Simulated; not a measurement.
# KS: a trial structure relaxed

Where does KS go from the start given, structure listed in a database for this formula (P-62m, No. 189)?

Program: an electronic-structure code. Level of theory: DFT PBE, scalar-relativistic, plane waves, PAW. These are calculated values, not measurements.

## Step 1: The starting structure

It takes space group P-62m (No. 189, hexagonal). The conventional cell has a = 8.513 Å, b = 8.513 Å, c = 5.846 Å, α = 90.00°, β = 90.00°, γ = 120.00°. K (site symmetry m2m) has 6 S at 3.22 to 3.31 Å as nearest neighbours. Around K (site symmetry m2m) lie 6 S at 3.14 to 3.21 Å. S (site symmetry 3) has 1 S at 2.13 Å as nearest neighbours. S (site symmetry 3m) is surrounded by 1 S at 2.12 Å.

As a file:

```
CELL_PARAMETERS angstrom
8.51254 0.00000 0.00000
-4.25627 7.37208 0.00000
0.00000 0.00000 5.84614
ATOMIC_POSITIONS crystal
K 0.00000 0.64214 0.50000
K 0.35786 0.35786 0.50000
K 0.64214 0.00000 0.50000
K 0.00000 0.30714 0.00000
K 0.69286 0.69286 0.00000
K 0.30714 0.00000 0.00000
S 0.66667 0.33333 0.18224
S 0.66667 0.33333 0.81776
S 0.33333 0.66667 0.81776
S 0.33333 0.66667 0.18224
S 0.00000 0.00000 0.68098
S 0.00000 0.00000 0.31902
```

## Step 2: A first look at the start

input.yaml

```yaml
crystal:
  lattice:
    - [8.5125437009, 0.0, 0.0]
    - [-4.2562718504, 7.3720790958, 0.0]
    - [0.0, 0.0, 5.84614012]
  atoms:
    - { symbol: K, position: [0.0, 0.64213592, 0.5] }
    - { symbol: K, position: [0.35786408, 0.35786408, 0.5] }
    - { symbol: K, position: [0.64213592, 0.0, 0.5] }
    - { symbol: K, position: [0.0, 0.30714325, 0.0] }
    - { symbol: K, position: [0.69285675, 0.69285675, 0.0] }
    - { symbol: K, position: [0.30714325, 0.0, 0.0] }
    - { symbol: S, position: [0.66666667, 0.33333333, 0.18223921] }
    - { symbol: S, position: [0.66666667, 0.33333333, 0.81776079] }
    - { symbol: S, position: [0.33333333, 0.66666667, 0.81776079] }
    - { symbol: S, position: [0.33333333, 0.66666667, 0.18223921] }
    - { symbol: S, position: [0.0, 0.0, 0.68097611] }
    - { symbol: S, position: [0.0, 0.0, 0.31902389] }
basis:
  ecutwfc: 420
kpoints:
  mp_grid: { grid: [3, 3, 4] }
hamiltonian:
  xc: pbe
scf:
  occupations: { method: gaussian, width: 0.1 }
  lower_state_search: "off"
output:
  forces: true
  stress: true
  eigenvalues: true
```

Launch:

```bash
$ dft run input.yaml --threads 1 --pin off --max-ram 2560MiB --backend cpu --events-out ev --progress --plain --runs-dir out
```

Standard output, shortened:

```text
Warning: RAYON_NUM_THREADS=1 ignored (pool sized by the plan → 1); use --threads N
[...]
Pseudopotentials: kind: paw
Pseudopotential: K, paw, valence charge 9, recommended cutoff 420 eV (normal), K.paw
Pseudopotential: S, paw, valence charge 6, recommended cutoff 420 eV (normal), S.paw
Functional definition: PBE
[...]
Crystal: 12 atoms, lattice volume = 366.875 Å³
Basis set: ecut = 420 eV, 7201 PW (Γ), exchange–correlation on 120×120×80 points (8 copies of the dense FFT grid, shifted against one another)
Bands: 57, of which v1, the nominal top of the filled ones, is band 45 counted from 1 (44 counted from 0)
Symmetry: 12 space group operations
Space group: P-62m (ITA 189), of the structure as read, at distance tolerance 7.2e-5 Å
k-points: 9 of 36 (time reversal used)
[...]
SCF iter   1: F=—  HF=-14650.430786 eV  |F-HF|=—  |Δ(HF+E_count)|=         —  Δρ=1.06e-3  dr2=3.36e-3  ethr=1.77e-3  ⟨swp⟩=10.0  Hψ=2631  notcnv=0  defer=2
[...]
SCF iter   6: F=-14650.431638 eV  HF=-14650.431638 eV  |F-HF|=7.95e-8  |Δ(HF+E_count)|=   2.02e-6  Δρ=2.77e-6  dr2=3.76e-8  ethr=1.11e-10  ⟨swp⟩=7.8  Hψ=2109  notcnv=0
[...]
SCF converged after 6 iterations
Free energy (F): -14650.431638 eV
[...]
E sigma→0 (E₀):  -14650.431638 eV
Fermi energy:    4.334274 eV
[...]
--- Forces (eV/Å), atoms counted from 1 ---
  atom   1  K      0.00294129    -0.00509447     0.00000000
  atom   2  K      0.00294129     0.00509447     0.00000000
  atom   3  K     -0.00588259     0.00000000     0.00000000
  atom   4  K      0.00369514    -0.00640017     0.00000000
  atom   5  K      0.00369514     0.00640017     0.00000000
  atom   6  K     -0.00739028     0.00000000     0.00000000
  atom   7  S     -0.00000000    -0.00000000     0.23259273
  atom   8  S     -0.00000000    -0.00000000    -0.23259273
[...]
--- Stress (GPa, compression-positive) ---
        0.526329       0.000000       0.000000
       -0.000000       0.526329       0.000000
        0.000000       0.000000       1.148972
  P = ⅓ Tr σ = 0.7339 GPa (7.339 kbar)
--- Band table (eV; the first three rows and the last of 9) ---
[...]
```

Wall time 12 s (1 thread of Arm Neoverse V2, shared host); peak memory 0.49 GiB.

From the probe: pressure 0.7 GPa, largest force 0.24 eV/Å, gap on this mesh 1.49 eV. By this gap the next run takes a mesh of 6×6×6 and a smearing of 0.02 eV.

## Step 3: Relaxing cell and atoms

input.yaml, as its differences from that of step 2:

```diff
@@ -21,3 +21,3 @@
 kpoints:
-  mp_grid: { grid: [3, 3, 4] }
+  mp_grid: { grid: [6, 6, 6] }
 hamiltonian:
@@ -25,4 +25,3 @@
 scf:
-  occupations: { method: gaussian, width: 0.1 }
-  lower_state_search: "off"
+  occupations: { method: gaussian, width: 0.02 }
 output:
@@ -31 +30,6 @@
   eigenvalues: true
+relax:
+  adjacent_minimum: "off"
+  f_tol: 0.01
+  max_steps: 80
+  cell: { stress_tol: 0.05 }
```

Launch:

```bash
$ dft run input.yaml --threads 1 --pin off --max-ram 2560MiB --backend cpu --events-out ev --progress --plain --runs-dir out
```

Standard output:

```text
Warning: RAYON_NUM_THREADS=1 ignored (pool sized by the plan → 1); use --threads N
Engine: dft, aarch64-unknown-linux-gnu
[... 4 set-up lines as earlier in the session ...]
  parameter kappa = 0.804
  parameter beta = 0.06672455060314922
  exchange = pbe_x(kappa = kappa, mu = beta*pi^2/3)
  correlation = pbe_c(beta = beta)
Crystal: 12 atoms, lattice volume = 366.875 Å³
Basis set: ecut = 420 eV, 7201 PW (Γ), exchange–correlation on 120×120×80 points (8 copies of the dense FFT grid, shifted against one another)
Bands: 57, of which v1, the nominal top of the filled ones, is band 45 counted from 1 (44 counted from 0)
[... 2 set-up lines as earlier in the session ...]
k-points: 28 of 216 (time reversal used)
Non-local potential: K, projectors of the file, l = 0: 3, l = 1: 2, l = 2: 2
Non-local potential: S, projectors of the file, l = 0: 2, l = 1: 2, l = 2: 2
PAW form: soft (Blöchl's): semilocal exchange-correlation on the pseudo side does not see the compensation charge
PAW one-centre angular grid: K, 110 points (default); XC on 64 Gauss nodes
PAW one-centre angular grid: S, 110 points (default); XC on 64 Gauss nodes
Initial density: superposition of atomic densities (neutral atoms: chi_scale 0, normalization atom), corrected by the library's trained network
Initial wavefunctions: pseudopotential atomic-orbital guess
Functional: x = pbe(κ = 0.804, μ = 0.2195149727645171), c = pbe(β = 0.06672455060314922)
SCF iter   1: F=—  HF=-14650.431961 eV  |F-HF|=—  |Δ(HF+E_count)|=         —  Δρ=1.06e-3  dr2=3.30e-3  ethr=1.77e-3  ⟨swp⟩=9.1  Hψ=7839  notcnv=0  defer=12
preconditioner: auto → Resta (q_TF=auto, 2.159 Å⁻¹)  ε∞=2.8  [insulator: Δε(μ)=1.503 eV  Ē_g=12.880 eV  σ=0.020 eV  W_gap=1.00  n_scr=58 (ndim 8)  ℏωp=17.1 eV  f_vac=0.100  D(μ)=0.00/eV (n_scr^D=0)  ε∞_Penn≈2.8]
SCF iter   2: F=—  HF=-14650.431798 eV  |F-HF|=—  |Δ(HF+E_count)|=   1.63e-4  Δρ=5.50e-4  dr2=9.60e-4  ethr=3.67e-6  ⟨swp⟩=2.6  Hψ=3405  notcnv=0  defer=92
SCF iter   3: F=—  HF=-14650.433083 eV  |F-HF|=—  |Δ(HF+E_count)|=   1.28e-3  Δρ=1.37e-4  dr2=1.04e-4  ethr=1.07e-6  ⟨swp⟩=2.4  Hψ=2728  notcnv=0  defer=92
SCF iter   4: F=—  HF=-14650.433222 eV  |F-HF|=—  |Δ(HF+E_count)|=   1.39e-4  Δρ=3.76e-5  dr2=6.74e-6  ethr=1.15e-7  ⟨swp⟩=2.3  Hψ=2663  notcnv=0  defer=92
SCF iter   5: F=—  HF=-14650.432672 eV  |F-HF|=—  |Δ(HF+E_count)|=   5.50e-4  Δρ=1.26e-5  dr2=5.56e-7  ethr=7.49e-9  ⟨swp⟩=2.0  Hψ=2594  notcnv=0  defer=92
SCF iter   6: F=-14650.432674 eV  HF=-14650.432674 eV  |F-HF|=7.92e-8  |Δ(HF+E_count)|=   2.01e-6  Δρ=2.62e-6  dr2=3.43e-8  ethr=1.11e-10  ⟨swp⟩=13.4  Hψ=7646  notcnv=0
SCF 1 converged in 6 iterations: F = -14650.432674 eV  dr2 = 3.43e-8
relax step   1: F+E_penalty+E_count = -14650.43267390 eV  Δ(F+E_penalty+E_count) = +0.000e0 eV  max|allowed force component| = 2.389e-1 eV/Å  Δτ_max = 0.0000 Å  P = +0.733 GPa  Ω = 366.875 Å³  (6 SCF iters, dr2 threshold 1.00e-7 eV, accepted)
Crystal: 12 atoms, lattice volume = 373.069 Å³
Basis set: ecut = 420 eV, 7285 PW (Γ), exchange–correlation on 120×120×80 points (8 copies of the dense FFT grid, shifted against one another)
Initial density: handed on by an earlier stage of this run
Initial wavefunctions: those handed on with the density
iter 1 solved again at ethr=1.77e-6 eV; its pass at ethr=3.10e-3 eV (dr2=1.59e-3 eV) is discarded
SCF iter   1: F=—  HF=-14650.453460 eV  |F-HF|=—  |Δ(HF+E_count)|=         —  Δρ=4.97e-4  dr2=1.59e-3  ethr=1.77e-6  ⟨swp⟩=2.8  Hψ=6992  notcnv=0
preconditioner: auto → Resta (q_TF=auto, 2.153 Å⁻¹)  ε∞=2.7  [insulator: Δε(μ)=1.466 eV  Ē_g=12.852 eV  σ=0.020 eV  W_gap=1.00  n_scr=58 (ndim 8)  ℏωp=17.0 eV  f_vac=0.108  D(μ)=0.00/eV (n_scr^D=0)  ε∞_Penn≈2.7]
SCF iter   2: F=—  HF=-14650.453189 eV  |F-HF|=—  |Δ(HF+E_count)|=   2.71e-4  Δρ=2.41e-4  dr2=3.12e-4  ethr=1.77e-6  ⟨swp⟩=2.0  Hψ=2014  notcnv=0
SCF iter   3: F=—  HF=-14650.452677 eV  |F-HF|=—  |Δ(HF+E_count)|=   5.13e-4  Δρ=7.74e-5  dr2=3.71e-5  ethr=3.47e-7  ⟨swp⟩=2.5  Hψ=2291  notcnv=0
SCF iter   4: F=—  HF=-14650.452714 eV  |F-HF|=—  |Δ(HF+E_count)|=   3.73e-5  Δρ=1.60e-5  dr2=1.62e-6  ethr=4.12e-8  ⟨swp⟩=2.5  Hψ=2375  notcnv=0
SCF iter   5: F=-14650.452719 eV  HF=-14650.452718 eV  |F-HF|=3.33e-7  |Δ(HF+E_count)|=   4.51e-6  Δρ=4.80e-6  dr2=1.12e-7  ethr=1.33e-9  ⟨swp⟩=8.9  Hψ=7359  notcnv=0
SCF 2 converged in 5 iterations: F = -14650.452719 eV  dr2 = 1.12e-7
relax step   2: F+E_penalty+E_count = -14650.45271872 eV  Δ(F+E_penalty+E_count) = -2.004e-2 eV  max|allowed force component| = 9.430e-2 eV/Å  Δτ_max = 0.0010 Å  P = +0.292 GPa  Ω = 373.069 Å³  energy of the carried Pulay correction = -7.137e-5 eV  (5 SCF iters, dr2 threshold 1.20e-6 eV, accepted)
Crystal: 12 atoms, lattice volume = 377.367 Å³
Basis set: ecut = 420 eV, 7405 PW (Γ), exchange–correlation on 120×120×80 points (8 copies of the dense FFT grid, shifted against one another)
iter 1 solved again at ethr=1.10e-6 eV; its pass at ethr=3.10e-3 eV (dr2=9.94e-4 eV) is discarded
SCF iter   1: F=—  HF=-14650.457558 eV  |F-HF|=—  |Δ(HF+E_count)|=         —  Δρ=3.87e-4  dr2=1.01e-3  ethr=1.10e-6  ⟨swp⟩=3.0  Hψ=6971  notcnv=0
preconditioner: auto → Resta (q_TF=auto, 2.149 Å⁻¹)  ε∞=2.7  [insulator: Δε(μ)=1.445 eV  Ē_g=12.827 eV  σ=0.020 eV  W_gap=1.00  n_scr=58 (ndim 8)  ℏωp=16.9 eV  f_vac=0.109  D(μ)=0.00/eV (n_scr^D=0)  ε∞_Penn≈2.7]
SCF iter   2: F=—  HF=-14650.457362 eV  |F-HF|=—  |Δ(HF+E_count)|=   1.96e-4  Δρ=1.74e-4  dr2=1.62e-4  ethr=1.10e-6  ⟨swp⟩=2.0  Hψ=2016  notcnv=0
SCF iter   3: F=—  HF=-14650.456841 eV  |F-HF|=—  |Δ(HF+E_count)|=   5.21e-4  Δρ=6.16e-5  dr2=2.38e-5  ethr=1.80e-7  ⟨swp⟩=2.4  Hψ=2194  notcnv=0
SCF iter   4: F=—  HF=-14650.456863 eV  |F-HF|=—  |Δ(HF+E_count)|=   2.21e-5  Δρ=1.32e-5  dr2=1.04e-6  ethr=2.64e-8  ⟨swp⟩=3.0  Hψ=2842  notcnv=0
SCF iter   5: F=-14650.456866 eV  HF=-14650.456865 eV  |F-HF|=2.18e-7  |Δ(HF+E_count)|=   2.42e-6  Δρ=4.82e-6  dr2=1.00e-7  ethr=6.17e-10  ⟨swp⟩=9.0  Hψ=7017  notcnv=0
SCF 3 converged in 5 iterations: F = -14650.456866 eV  dr2 = 1.00e-7
relax step   3: F+E_penalty+E_count = -14650.45686571 eV  Δ(F+E_penalty+E_count) = -4.147e-3 eV  max|allowed force component| = 3.253e-3 eV/Å  Δτ_max = 0.0024 Å  P = +0.014 GPa  Ω = 377.367 Å³  energy of the carried Pulay correction = -1.202e-4 eV  (5 SCF iters, dr2 threshold 5.56e-7 eV, accepted)
Initial wavefunctions: pseudopotential atomic-orbital guess (no wavefunctions were taken with the density)
iter 1 solved again at ethr=1.48e-7 eV; its pass at ethr=3.10e-3 eV (dr2=1.34e-4 eV) is discarded
SCF iter   1: F=—  HF=-14650.457517 eV  |F-HF|=—  |Δ(HF+E_count)|=         —  Δρ=1.12e-5  dr2=1.56e-7  ethr=1.48e-7  ⟨swp⟩=4.5  Hψ=12151  notcnv=0  defer=1
preconditioner: auto → Resta (q_TF=auto, 2.149 Å⁻¹)  ε∞=2.7  [insulator: Δε(μ)=1.442 eV  Ē_g=12.826 eV  σ=0.020 eV  W_gap=1.00  n_scr=58 (ndim 8)  ℏωp=16.9 eV  f_vac=0.107  D(μ)=0.00/eV (n_scr^D=0)  ε∞_Penn≈2.7]
SCF iter   2: F=—  HF=-14650.456983 eV  |F-HF|=—  |Δ(HF+E_count)|=   5.34e-4  Δρ=5.72e-6  dr2=4.46e-8  ethr=1.74e-10  ⟨swp⟩=2.1  Hψ=2904  notcnv=0
SCF iter   3: F=—  HF=-14650.456985 eV  |F-HF|=—  |Δ(HF+E_count)|=   2.22e-6  Δρ=1.80e-6  dr2=1.18e-8  ethr=4.95e-11  ⟨swp⟩=2.7  Hψ=2540  notcnv=0
SCF iter   4: F=—  HF=-14650.456986 eV  |F-HF|=—  |Δ(HF+E_count)|=   1.96e-7  Δρ=5.36e-7  dr2=1.21e-9  ethr=1.31e-11  ⟨swp⟩=2.0  Hψ=2648  notcnv=0
SCF iter   5: F=—  HF=-14650.456986 eV  |F-HF|=—  |Δ(HF+E_count)|=   8.30e-9  Δρ=2.34e-7  dr2=1.30e-10  ethr=1.34e-12  ⟨swp⟩=2.0  Hψ=2662  notcnv=0
SCF iter   6: F=-14650.456986 eV  HF=-14650.456986 eV  |F-HF|=7.28e-12  |Δ(HF+E_count)|=   2.10e-9  Δρ=2.46e-8  dr2=2.54e-12  ethr=1.00e-12  ⟨swp⟩=7.5  Hψ=5617  notcnv=0
SCF 4 converged in 6 iterations: F = -14650.456986 eV  dr2 = 2.54e-12
relax step   4: F+E_penalty+E_count = -14650.45698567 eV  Δ(F+E_penalty+E_count) = -1.200e-4 eV  max|allowed force component| = 3.210e-3 eV/Å  Δτ_max = 0.0000 Å  P = +0.014 GPa  Ω = 377.367 Å³  stress off target by 2.64e-2 GPa  SCF on the basis re-selected at this cell (its energy is not comparable with the rows above)  (6 SCF iters)
basis re-selected at this cell: Δ(F+E_penalty+E_count) = -1.200e-4 eV, ΔP = +0.000 GPa vs the last step (what re-selecting the basis moved, of the pressure what is left beyond the Pulay correction that the steps carried, after the strain that the cell walked since its last selection, with what the two solves' SCF thresholds leave and, on support functions, any second-order correction that the steps lacked; it is no measure of the basis error at this ecutwfc). This SCF's stress stands 2.64e-2 GPa from its target on what of the cell is left free (relax.cell.stress_tol is 5.00e-2 GPa) and its largest allowed force component is 3.21e-3 eV/Å (relax.f_tol is 1.00e-2 eV/Å): within both
SCF converged after 6 iterations
Free energy (F): -14650.456986 eV
Harris-Foulkes:  -14650.456986 eV  (|F-HF|=7.28e-12)
Internal energy: -14650.456986 eV  (E = F + TS)
E sigma→0 (E₀):  -14650.456986 eV
Fermi energy:    4.085410 eV
--- Per-component energies (eV) ---
  E_band       = -726.199212
  E_kinetic    = 2168.703586
  E_local      = -4555.758930  (includes V_loc(G=0)·N_el)
  E_nonlocal   = 245.988856
  E_hartree    = 1567.419008
  E_xc         = -1396.472603
  E_vxc        = -1517.314281  (∫ρ·V_xc dr)
  E_paw        = -8292.477726  (= ΣΔE_a)
  E_vpaw       = -202.656412  (= ΣTr[D̂ρ^β])
  E_aug_tail   = -0.000010  (compensation charges beyond the density's cutoff)
  E_ewald      = -4387.859168
  E_smearing   = -0.000000  (= −TS)
  E_closure    = -0.000000  (closes the sum)
  Σ components = -14650.456986   (vs F -14650.456986, Δ=0.00e0)
--- Forces (eV/Å), atoms counted from 1 ---
  atom   1  K     -0.00074242     0.00128591     0.00000000
  atom   2  K     -0.00074242    -0.00128591     0.00000000
  atom   3  K      0.00148484    -0.00000000     0.00000000
  atom   4  K      0.00001672    -0.00002896     0.00000000
  atom   5  K      0.00001672     0.00002896     0.00000000
  atom   6  K     -0.00003344     0.00000000     0.00000000
  atom   7  S     -0.00000000     0.00000000     0.00257972
  atom   8  S     -0.00000000     0.00000000    -0.00257972
  atom   9  S     -0.00000000    -0.00000000    -0.00257972
  atom  10  S     -0.00000000    -0.00000000     0.00257972
  atom  11  S     -0.00000000    -0.00000000     0.00321009
  atom  12  S     -0.00000000     0.00000000    -0.00321009
  max |Σ_I F_I| component: 4.09e-18 eV/Å
--- Stress (GPa, compression-positive) ---
        0.008410       0.000000       0.000000
        0.000000       0.008410       0.000000
        0.000000       0.000000       0.026443
  P = ⅓ Tr σ = 0.0144 GPa (0.144 kbar)
--- Band table (eV; the first three rows and the last of 28) ---
  k-point 0: bands = ["-26.4621", "-26.4595", "-26.4595", "-26.1882", "-26.1859", "-26.1859", "-10.6035", "-10.5595", "-10.1764", "-10.0464", "-9.9932", "-9.9932", "-9.9675", "-9.9675", "-9.9602", "-9.9602", "-9.9046", "-9.7428", "-9.7425", "-9.7425", "-9.7274", "-9.7274", "-9.7141", "-9.6991", "-9.6991", "-9.3088", "-9.1961", "-6.3381", "-6.3194", "-6.2246", "-0.8256", "-0.8037", "-0.6629", "0.5724", "0.5724", "0.6393", "0.6393", "0.8587", "0.8587", "3.0544", "3.0544", "3.0979", "3.0979", "3.3646", "3.3646", "5.8469", "7.1551", "7.1551", "7.3186", "7.3263", "7.3309", "7.3309", "7.3835", "7.8268", "8.7410", "8.7410", "9.4212"]
  k-point 1: bands = ["-26.4620", "-26.4595", "-26.4595", "-26.1884", "-26.1859", "-26.1859", "-10.5807", "-10.5306", "-10.2230", "-10.0130", "-9.9988", "-9.9988", "-9.9758", "-9.9758", "-9.9597", "-9.9597", "-9.9310", "-9.7735", "-9.7348", "-9.7348", "-9.7218", "-9.7218", "-9.6995", "-9.6995", "-9.6568", "-9.3251", "-9.1988", "-6.3870", "-6.3575", "-6.2967", "-0.6235", "-0.6182", "-0.4931", "0.6008", "0.6008", "0.6712", "0.6712", "0.8679", "0.8679", "2.9729", "2.9729", "3.0418", "3.0418", "3.2737", "3.2737", "5.8828", "6.4719", "6.6948", "6.7675", "7.3318", "7.3318", "7.4924", "7.4924", "8.1405", "8.9261", "8.9261", "9.3446"]
  k-point 2: bands = ["-26.4617", "-26.4595", "-26.4595", "-26.1886", "-26.1858", "-26.1858", "-10.5212", "-10.4621", "-10.3065", "-10.0095", "-10.0095", "-9.9949", "-9.9907", "-9.9907", "-9.9621", "-9.9586", "-9.9586", "-9.8065", "-9.7213", "-9.7213", "-9.7110", "-9.7110", "-9.6999", "-9.6999", "-9.5631", "-9.3713", "-9.2040", "-6.4826", "-6.4331", "-6.4304", "-0.2265", "-0.1590", "-0.1198", "0.6684", "0.6684", "0.7276", "0.7276", "0.8940", "0.8940", "2.7943", "2.7943", "2.9343", "2.9343", "3.1138", "3.1138", "5.2755", "5.4863", "5.7129", "6.6323", "7.7789", "7.7789", "7.8802", "7.8802", "7.8875", "9.2789", "9.2789", "9.3622"]
  k-point 27: bands = ["-26.4604", "-26.4604", "-26.4598", "-26.1876", "-26.1864", "-26.1864", "-10.4880", "-10.4101", "-10.4101", "-10.0354", "-10.0354", "-9.9998", "-9.9715", "-9.9715", "-9.9634", "-9.9147", "-9.9147", "-9.7685", "-9.7484", "-9.7211", "-9.7211", "-9.7183", "-9.7142", "-9.7142", "-9.5248", "-9.3017", "-9.3017", "-6.5005", "-6.5005", "-6.5001", "-0.0024", "0.0974", "0.0974", "0.6603", "0.7170", "0.7170", "0.8100", "0.8100", "0.9868", "2.6686", "2.8730", "2.8730", "2.8850", "2.8850", "3.0631", "5.0997", "5.0997", "5.1311", "7.8405", "7.8802", "7.9592", "7.9592", "7.9841", "7.9841", "8.9208", "8.9208", "9.0321"]
--- Relaxed structure (3 steps of the walk, 3 accepted, 1 SCFs on fresh bases) ---
  F+E_penalty+E_count = -14650.45698567 eV   max|allowed force component| = 3.210e-3 eV/Å   (the final SCF, on the basis selected at the relaxed cell)
  cell:  # Å, volume = 377.3674 Å³
    - [8.581828467443366, -2.9102130246870164e-11, 0.0]
    - [-4.290914233696479, 7.432081463740982, 0.0]
    - [0.0, 0.0, 5.916625681054939]
  atoms:
    - { symbol: K, position: [-5.551115123125783e-17, 0.642522234009331, 0.49999999999999994] }
    - { symbol: K, position: [0.357477765990669, 0.35747776599066905, 0.49999999999999994] }
    - { symbol: K, position: [0.642522234009331, 1.2722178781042998e-20, 0.49999999999999994] }
    - { symbol: K, position: [-2.7755575615628914e-17, 0.30748184688049485, 0.0] }
    - { symbol: K, position: [0.6925181531195053, 0.6925181531195053, 0.0] }
    - { symbol: K, position: [0.30748184688049485, 4.737174712747217e-21, 0.0] }
    - { symbol: S, position: [0.6666666666666666, 0.33333333333333337, 0.18189867442792582] }
    - { symbol: S, position: [0.6666666666666666, 0.33333333333333337, 0.8181013255720742] }
    - { symbol: S, position: [0.33333333333333326, 0.6666666666666667, 0.8181013255720742] }
    - { symbol: S, position: [0.33333333333333326, 0.6666666666666667, 0.18189867442792582] }
    - { symbol: S, position: [-2.900680466482881e-21, 2.6896550749616856e-21, 0.6806826132964704] }
    - { symbol: S, position: [-2.900680466482905e-21, 2.689655074961668e-21, 0.31931738670352944] }
```

Run time: 3.2 min. Hardware: 1 thread of Arm Neoverse V2, shared host; peak memory 0.74 GiB.

The steps of the relaxation:

```csv
step,E - E(step 1) (eV/cell),largest force component (eV/Å),pressure (GPa),volume (Å³)
1,0.0000,0.2389,0.73,366.88
2,-0.0200,0.0943,0.29,373.07
3,-0.0242,0.0033,0.01,377.37
4,-0.0243,0.0032,0.01,377.37
```

Step 1 is the start. Step 4 repeats the geometry before it on a plane-wave basis chosen anew for that cell, so its energy need not be comparable with the rows above.

|  | before | after | change |
| --- | --- | --- | --- |
| a (Å) | 8.513 | 8.582 | +0.8 % |
| b (Å) | 8.513 | 8.582 | +0.8 % |
| c (Å) | 5.846 | 5.917 | +1.2 % |
| volume (Å³/atom) | 30.57 | 31.45 | +2.9 % |
| shortest distance (Å) | 2.116 | 2.138 | +1.0 % |
| space group (0.01 Å) | P-62m | P-62m | same |

Forces and stress were held to the start's 12 operations: a distortion of lower symmetry was not tested.

(Part 1 of 2 ends here.)
